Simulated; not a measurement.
**MgO: the effect of functional**

The system is MgO.

```xyz
2
Lattice="2.8983 0.0000 0.0000 -1.4492 2.5100 0.0000 0.0000 0.0000 2.6435" Properties=species:S:1:pos:R:3 pbc="T T T"
Mg    0.0000    0.0000    0.0000
O     0.0000    1.6733    1.3217
```

Measurements of this composition are mostly on another form, of space group No. 225.

The cell isn't the ideal one: volume scaled by 0.96.

Alike in all runs:

* Program: an electronic-structure code
* Task: single point
* Potentials or basis: all-electron LAPW, scalar-relativistic
* Basis error allowed: 0.001 eV/atom
* k mesh: 10 × 10 × 10
* Occupations: fermi-dirac, width 0.05 eV
* Spin: no spin polarisation

```tsv
functional	cutoff	gap on the mesh (eV)	pressure (GPa)
LDA	304 eV (chosen from the basis error)	3.26	-3.8
PBEsol	304 eV (chosen from the basis error)	?	?
r2SCAN	305 eV (chosen from the basis error)	4.12	0.6
```

Task: What does the run with functional PBEsol give?

Result: gap on the mesh 3.24 eV; pressure 2.0 GPa.

A k mesh can miss the band edges.

Runs at the PBE level aren't shown here.

Wall time of the runs with 2 atoms in the input: LDA single point, 7.9 s; PBEsol single point, 8 s; r2SCAN single point, 10 s. They ran on one thread of Intel Xeon Platinum 8488C (Sapphire Rapids). This isn't a like-for-like benchmark. The hosts were shared with other jobs. The program was a development build.
